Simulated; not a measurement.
MgO (P6_3/mmc) from a database of computed structures, relaxed with r2SCAN. The symmetry is P6_3/mmc (No. 194, hexagonal); conventional cell a = 2.965 Å, c = 29.459 Å, 9.34 Å³ an atom. Around Mg lie 6 O at 2.10 Å; around Mg lie 6 O at 2.15 Å; around O lie 6 Mg at 2.10 Å; around O lie 6 Mg at 2.10–2.15 Å.

```yaml
crystal:
  lattice:
    - [2.96470, 0.00000, 0.00000]
    - [-1.48235, 2.56750, 0.00000]
    - [0.00000, 0.00000, 29.45862]
  atoms:
    - { symbol: Mg, position: [0.33333, 0.66667, 0.83506] }
    - { symbol: Mg, position: [0.66667, 0.33333, 0.16494] }
    - { symbol: Mg, position: [0.66667, 0.33333, 0.33506] }
    - { symbol: Mg, position: [0.33333, 0.66667, 0.66494] }
    - { symbol: Mg, position: [0.33333, 0.66667, 0.41753] }
    - { symbol: Mg, position: [0.66667, 0.33333, 0.58247] }
    - { symbol: Mg, position: [0.66667, 0.33333, 0.91753] }
    - { symbol: Mg, position: [0.33333, 0.66667, 0.08247] }
    - { symbol: Mg, position: [0.00000, 0.00000, 0.25000] }
    - { symbol: Mg, position: [0.00000, 0.00000, 0.75000] }
    - { symbol: Mg, position: [0.00000, 0.00000, 0.00000] }
    - { symbol: Mg, position: [0.00000, 0.00000, 0.50000] }
    - { symbol: O, position: [0.33333, 0.66667, 0.95876] }
    - { symbol: O, position: [0.66667, 0.33333, 0.04124] }
    - { symbol: O, position: [0.66667, 0.33333, 0.45876] }
    - { symbol: O, position: [0.33333, 0.66667, 0.54124] }
    - { symbol: O, position: [0.33333, 0.66667, 0.20606] }
    - { symbol: O, position: [0.66667, 0.33333, 0.79394] }
    - { symbol: O, position: [0.66667, 0.33333, 0.70606] }
    - { symbol: O, position: [0.33333, 0.66667, 0.29394] }
    - { symbol: O, position: [0.00000, 0.00000, 0.12371] }
    - { symbol: O, position: [0.00000, 0.00000, 0.87629] }
    - { symbol: O, position: [0.00000, 0.00000, 0.62371] }
    - { symbol: O, position: [0.00000, 0.00000, 0.37629] }
```

3 runs of the program on this cell differ in the functional (and in the settings that go with it). Levels are in eV from each run's valence top; v1 is the last filled band, c1 the first empty one.

Run A, mean stress -0.4 GPa (compression positive):
```tsv
point	v4	v3	v2	v1	c1	c2
Γ	-0.06	-0.01	-0.01	-0.01	6.02	6.18
M	-0.79	-0.74	-0.58	-0.50	8.30	8.32
K	-1.25	-1.15	-0.52	-0.52	9.41	9.41
```

Run B, mean stress 0.0 GPa (compression positive):
```tsv
point	v4	v3	v2	v1	c1	c2
Γ	-0.06	-0.02	-0.02	-0.01	5.17	5.32
M	-0.75	-0.71	-0.54	-0.46	7.42	7.43
K	-1.18	-1.09	-0.48	-0.48	8.48	8.48
```

Run C, mean stress -0.3 GPa (compression positive):
```tsv
point	v4	v3	v2	v1	c1	c2
Γ	-0.06	-0.01	-0.01	-0.01	6.76	6.92
M	-0.79	-0.75	-0.59	-0.50	9.05	9.07
K	-1.26	-1.16	-0.54	-0.54	10.17	10.17
```

Q: Match the runs to r2SCAN, HSE06, PBE0.

A: A is HSE06, B is r2SCAN, C is PBE0. In order of the gap: r2SCAN 5.17, HSE06 6.02, PBE0 6.76 eV.

Calculated for a static, non-magnetic cell.

The program warns that its thresholds are loose for a hybrid's stress.

The meshes of the hybrids are coarse, so their gaps aren't converged to the digits shown.

Wall times with 24 atoms in the input: PBE band structure, 4.2 s; r2SCAN single point, 4.5 s; r2SCAN relaxation, 15 s; PBE relaxation, 19 s; PBE0 single point, 45 s; HSE06 single point, 49 s. They ran on one NVIDIA H100 GPU, with 4 threads of AMD EPYC 7R13 (Zen 3). Each time covers all that its run computed. The hosts were shared with other jobs. The program was a development build.
